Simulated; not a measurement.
## Two states of BaCuB$_{2}$O$_{5}$

```
Ba B O Cu
1.0
     3.22819    4.56228    0.00000
     3.22819   -4.56228    0.00000
     0.42286    0.00000   -3.93080
Ba B O Cu
1 2 5 1
Direct
  0.00000 0.00000 0.00000
  0.48790 0.87050 0.60000
  0.12950 0.51210 0.40000
  0.23800 0.76200 0.50000
  0.54110 0.08530 0.75700
  0.91470 0.45890 0.24300
  0.66660 0.76080 0.53500
  0.23920 0.33340 0.46500
  0.58980 0.41020 0.50000
```

Level: r2SCAN; 500 eV; 4×4×5 Γ-centred mesh; fermi-dirac occupations (width 0.1 eV); the program, fixed geometry.

State A: no moments (no spin polarisation). State B: Cu9 up (collinear spin).

Question: Which state is lower, and how do they differ?

Answer: State B is lower by 47.2 meV an atom at zero smearing; in free energy at this smearing B lies -40.2 meV an atom from A.

| state | free energy (meV/atom) | largest moment in a small sphere (μB) | net moment (μB/cell) | gap on mesh (eV) | pressure (GPa) | largest force (eV/Å) |
| --- | --- | --- | --- | --- | --- | --- |
| A | 40.2 | 0.00 | 0.00 | metal | 2.5 | 0.62 |
| B | 0.0 | 0.67 | 1.00 | 1.60 | 2.4 | 0.66 |

Origin: a database entry at a rescaled volume. Caveats: odd electron count without spin polarisation, so a magnetic state may lie lower; the Fermi level lies in a narrow band between gaps, which spin or distortion may split; the k mesh is coarse if the cell is a metal.

Cost: of two timed runs behind this (inputs of 9 atoms), the shorter needed 47 s of wall time and the longer 69 s, on 2 threads (processor not recorded). The program was a development build.
